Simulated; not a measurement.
The system is MnGe.

```
CELL_PARAMETERS angstrom
4.72500 0.00000 0.00000
0.00000 4.72500 0.00000
0.00000 0.00000 4.72500
ATOMIC_POSITIONS crystal
Ge 0.15764 0.15764 0.15764
Ge 0.65764 0.34236 0.84236
Ge 0.84236 0.65764 0.34236
Ge 0.34236 0.84236 0.65764
Mn 0.86289 0.86289 0.86289
Mn 0.36289 0.63711 0.13711
Mn 0.13711 0.36289 0.63711
Mn 0.63711 0.13711 0.36289
```

The cell is a database's computed one.

Program: an electronic-structure code. Alike in all runs: task single point; level PBEsol; potentials or basis built-in PAW; cell as given; k mesh 5 × 5 × 5; cutoff (eV) 420; smearing fermi-dirac 0.05 eV.

**Question.** Order these runs on this cell by their pressure, lowest first.
A. spin collinear, ferromagnetic start; fixed moment (μB) 16.0
B. spin collinear, ferromagnetic start; fixed moment (μB) 20.0
C. spin collinear, program default start; fixed moment (μB) 0.0
D. spin collinear, ferromagnetic start; fixed moment (μB) 4.0
E. spin collinear, ferromagnetic start; fixed moment (μB) 32.0

**Answer.** C (-12.6 GPa), D (-10.5 GPa), A (30.8 GPa), B (52.0 GPa), E (124.4 GPa).

Caveats: the total moment is fixed, so each spin has its own Fermi level; the PAW data sets come from PBE, with cores solved anew for the run's functional, which leaves a small shift of forces and pressure; the thresholds are loose for stress; the pressure on the cell as given is tens of GPa (some runs).

Time and hardware: 5 timed runs behind this (PBEsol single point; inputs of 8 atoms) needed 1.4 to 4.2 s of wall time each (median 3 s), on 4 threads of Intel Xeon 6975P-C (Granite Rapids). Launch command: `dft run input.yaml --threads 4 --pin off --max-ram 11264MiB --backend cpu --events-out ev --progress --plain --runs-dir out`. The hosts were shared, and the program was a development build.
